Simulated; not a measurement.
CaF$_{2}$, DFT, PBEsol, all-electron LAPW, scalar-relativistic, run on 1 thread of Intel(R) Xeon(R) Platinum 8488C (Sapphire Rapids) on a shared host.

The cell comes from COD entry 5000222, which wasn't checked; take it as a given geometry. The listed cell was then made from it by scaling, straining or moving an atom.

Command: `dft run input.yaml --threads 1 --pin off --max-ram 6144MiB --backend cpu --events-out ev --progress --plain --runs-dir out`

```yaml
crystal:
  lattice:
    - [-0.054625, 2.7039375, 2.7039375]
    - [2.7039375, -0.054625, 2.7039375]
    - [2.7039375, 2.7039375, -0.054625]
  atoms:
    - { symbol: Ca, position: [0.0, 0.0, 0.0] }
    - { symbol: F, position: [0.25, 0.25, 0.25] }
    - { symbol: F, position: [0.75, 0.75, 0.75] }
kpoints:
  mp_grid: { grid: [8, 8, 8] }
  band_path:
    path:
      - [0.0, 0.0, 0.0]
      - [0.5, 0.5, 0.5]
      - [0.2551801333, 0.5, 0.7448198667]
      - [-0.2551801333, 0.2551801333, 0.5]
      - [0.0, 0.0, 0.5]
      - [0.0, 0.0, 0.0]
      - [-0.3775900666, 0.0, 0.3775900666]
      - [0.0, 0.3775900666, 0.6224099334]
      - [0.0, 0.5, 0.5]
    npoints: 5
scf:
  occupations: { method: fermi_dirac, width: 0.02 }
hamiltonian:
  xc: pbesol
  pseudopotentials: { kind: all_electron, lapw: { basis_error: 0.001 } }
output:
  forces: true
  stress: true
  eigenvalues: true
```

**Question.** How large is the problem that the program sets up?

**Answer.** 65 irreducible k-points, 411 plane waves at Γ, 20 bands.

**Question.** About how long does it take, and how much memory does it use?

**Answer.** 12 s of wall time for 8 SCF iterations, with a peak of 0.4 GiB. Times on shared machines scatter by tens of per cent.
